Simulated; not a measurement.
Structure: ZnSeO3 (Pnma) from a database structure, at its r2SCAN minimum. It is orthorhombic, Pnma (No. 62); a = 5.929 Å, b = 7.660 Å, c = 5.046 Å in the conventional setting, 11.46 Å³ an atom. Zn is surrounded by 6 O at 2.06–2.24 Å; Se is surrounded by 3 O at 1.72–1.73 Å; O is surrounded by 1 Se at 1.73 Å and 2 Zn at 2.06–2.24 Å; O is surrounded by 1 Se at 1.72 Å and 2 Zn at 2.16 Å.

```xyz
20
Lattice="5.9291 0.0000 0.0000 0.0000 7.6598 0.0000 0.0000 0.0000 5.0459" Properties=species:S:1:pos:R:3 pbc="T T T"
Zn    0.0000    3.8299    2.5230
Zn    2.9645    3.8299    0.0000
Zn    2.9645    0.0000    0.0000
Zn    0.0000    0.0000    2.5230
Se    5.7684    5.7449    0.0809
Se    3.1252    1.9150    2.6039
Se    2.8039    5.7449    2.4421
Se    0.1607    1.9150    4.9650
O     1.1133    3.2349    4.3793
O     1.8512    4.4249    1.8564
O     4.0778    0.5950    3.1896
O     4.8158    7.0648    0.6666
O     4.8158    4.4249    0.6666
O     4.0778    3.2349    3.1896
O     1.8512    7.0648    1.8564
O     1.1133    0.5950    4.3793
O     0.4404    1.9150    1.6162
O     2.5241    5.7449    4.1392
O     3.4050    1.9150    0.9067
O     5.4886    5.7449    3.4297
```

4 runs of the program on this cell differ in the functional (and in the settings that go with it). Levels are in eV from each run's valence top; v1 is the last filled band, c1 the first empty one.

Run A, mean stress +6.8 GPa (compression positive):
```
point     v5     v3     v1    c1    c2    c3
    Γ  -0.70  -0.54  -0.13  3.92  4.50  4.75
    X  -0.69  -0.60  -0.50  4.05  4.05  5.10
    S  -0.98  -0.25  -0.25  4.74  4.74  4.74
    Y  -0.78  -0.32   0.00  4.12  4.12  5.29
    Z  -0.74  -0.65  -0.32  4.18  4.18  4.59
    U  -0.58  -0.47  -0.17  4.45  4.45  4.61
```

Run B, mean stress 0.0 GPa (compression positive):
```
point     v5     v3     v1    c1    c2    c3
    Γ  -0.81  -0.62  -0.13  4.46  4.95  5.20
    X  -0.81  -0.61  -0.52  4.55  4.55  5.56
    S  -1.09  -0.28  -0.28  5.25  5.25  5.25
    Y  -0.89  -0.38   0.00  4.59  4.59  5.74
    Z  -0.81  -0.75  -0.34  4.62  4.62  5.06
    U  -0.66  -0.51  -0.21  4.88  4.88  5.06
```

Run C, mean stress -0.7 GPa (compression positive):
```
point     v5     v3     v1    c1    c2    c3
    Γ  -1.01  -0.96  -0.12  5.46  5.93  6.19
    X  -1.08  -0.69  -0.58  5.55  5.55  6.64
    S  -1.35  -0.38  -0.38  6.30  6.30  6.30
    Y  -1.14  -0.58   0.00  5.59  5.59  6.81
    Z  -1.05  -0.93  -0.41  5.63  5.63  6.07
    U  -0.97  -0.55  -0.32  5.86  5.86  6.05
```

Run D, mean stress -0.9 GPa (compression positive):
```
point     v5     v3     v1    c1    c2    c3
    Γ  -1.02  -0.97  -0.12  6.20  6.68  6.95
    X  -1.09  -0.69  -0.59  6.29  6.29  7.41
    S  -1.36  -0.38  -0.38  7.05  7.05  7.05
    Y  -1.15  -0.58   0.00  6.34  6.34  7.58
    Z  -1.06  -0.94  -0.41  6.38  6.38  6.83
    U  -0.97  -0.56  -0.33  6.62  6.62  6.80
```

Question: Match the runs to PBE, r2SCAN, HSE06, PBE0.

Answer: A is PBE, B is r2SCAN, C is HSE06, D is PBE0. In order of the gap: PBE 3.68, r2SCAN 4.19, HSE06 5.17, PBE0 5.91 eV. The stress vanishes for r2SCAN, which relaxed the cell.

(Simulation; spin polarisation is off.)

Spin-orbit coupling is left out.

The stress of a hybrid is loosely converged in these runs.

The meshes of the hybrids are coarse, so their gaps aren't converged to the digits shown.

Wall times with 20 atoms in the input: r2SCAN single point, 14 s; PBE band structure, 20 s; PBE relaxation, 38 s; r2SCAN relaxation, 42 s; PBE0 single point, 2.7 min; HSE06 single point, 3.1 min. They ran on one NVIDIA H100 GPU, with 2 threads of AMD EPYC 7R13 (Zen 3). The times give a sense of scale, and aren't a controlled comparison. The hosts were shared, and the program was a development build.
